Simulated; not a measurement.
A relaxation computed with an electronic-structure code, from input to last step.

```yaml
crystal:
  lattice:
    - [5.086, 0.0, 0.0]
    - [0.0, 5.119, 2.9495]
    - [0.0, -5.119, 2.9495]
  atoms:
    - { symbol: Cs, position: [0.75, 0.3275, 0.6725] }
    - { symbol: Cs, position: [0.25, 0.6725, 0.3275] }
    - { symbol: Cu, position: [0.0, 0.9938, 0.9938] }
    - { symbol: Cu, position: [0.5, 0.9938, 0.9938] }
    - { symbol: O, position: [0.75, 0.8663, 0.1321] }
    - { symbol: O, position: [0.25, 0.1321, 0.8663] }
basis:
  ecutwfc: 420
kpoints:
  mp_grid: { grid: [6, 6, 6] }
hamiltonian:
  xc: pbe
scf:
  occupations: { method: gaussian, width: 0.02 }
output:
  forces: true
  stress: true
  eigenvalues: true
relax:
  adjacent_minimum: "off"
  f_tol: 0.01
  max_steps: 40
```

```bash
dft run input.yaml --threads 1 --pin off --max-ram 2560MiB --backend cpu --events-out ev --progress --plain --runs-dir out
```

Computed with DFT PBE, scalar-relativistic, plane waves, PAW.

Of 5 frames 4 are shown, positions in Å and forces in eV/Å; the SCF threshold varies from step to step.

```xyz
6
Lattice="5.0860 0.0000 0.0000 0.0000 5.1190 2.9495 0.0000 -5.1190 2.9495" Properties=species:S:1:pos:R:3:forces:R:3 pbc="T T T" step=1 free_energy_over_end_meV_per_atom=9.88
Cs    3.8145   -1.7661    2.9495    0.0000   -0.2189   -0.0406
Cs    1.2715    1.7661    2.9495    0.0000    0.2189   -0.0406
Cu    0.0000    0.0000    5.8624    0.0000    0.0000    0.1108
Cu    2.5430    0.0000    5.8624    0.0000    0.0000    0.1108
O     3.8145    3.7584    2.9448    0.0000    0.6651   -0.0702
O     1.2715   -3.7584    2.9448    0.0000   -0.6651   -0.0702
6
Lattice="5.0860 0.0000 0.0000 0.0000 5.1190 2.9495 0.0000 -5.1190 2.9495" Properties=species:S:1:pos:R:3:forces:R:3 pbc="T T T" step=2 free_energy_over_end_meV_per_atom=2.38
Cs    3.8145   -1.9011    2.9391    0.0000    0.0467   -0.0052
Cs    1.2715    1.9011    2.9391    0.0000   -0.0467   -0.0052
Cu    0.0000    0.0000    5.8750    0.0000    0.0000    0.0499
Cu    2.5430    0.0000    5.8750    0.0000    0.0000    0.0499
O     3.8145    3.7754    2.9426    0.0000    0.4343   -0.0446
O     1.2715   -3.7754    2.9426    0.0000   -0.4343   -0.0446
6
Lattice="5.0860 0.0000 0.0000 0.0000 5.1190 2.9495 0.0000 -5.1190 2.9495" Properties=species:S:1:pos:R:3:forces:R:3 pbc="T T T" step=3 free_energy_over_end_meV_per_atom=0.12
Cs    3.8145   -1.8868    2.9360    0.0000    0.0182    0.0009
Cs    1.2715    1.8868    2.9360    0.0000   -0.0182    0.0009
Cu    0.0000    0.0000    5.8814    0.0000    0.0000    0.0191
Cu    2.5430    0.0000    5.8814    0.0000    0.0000    0.0191
O     3.8145    3.7984    2.9393    0.0000    0.0815   -0.0200
O     1.2715   -3.7984    2.9393    0.0000   -0.0815   -0.0200
6
Lattice="5.0860 0.0000 0.0000 0.0000 5.1190 2.9495 0.0000 -5.1190 2.9495" Properties=species:S:1:pos:R:3:forces:R:3 pbc="T T T" step=5 free_energy_over_end_meV_per_atom=0.00
Cs    3.8145   -1.8781    2.9359    0.0000   -0.0002    0.0000
Cs    1.2715    1.8781    2.9359    0.0000    0.0002    0.0000
Cu    0.0000    0.0000    5.8839    0.0000    0.0000    0.0063
Cu    2.5430    0.0000    5.8839    0.0000    0.0000    0.0063
O     3.8145    3.8037    2.9368    0.0000   -0.0039   -0.0063
O     1.2715   -3.8037    2.9368    0.0000    0.0039   -0.0063
```

Timing: the PBE relaxation behind this (6 atoms in its input) took 2.4 min of wall time on one thread (processor not recorded). The program was a development build.
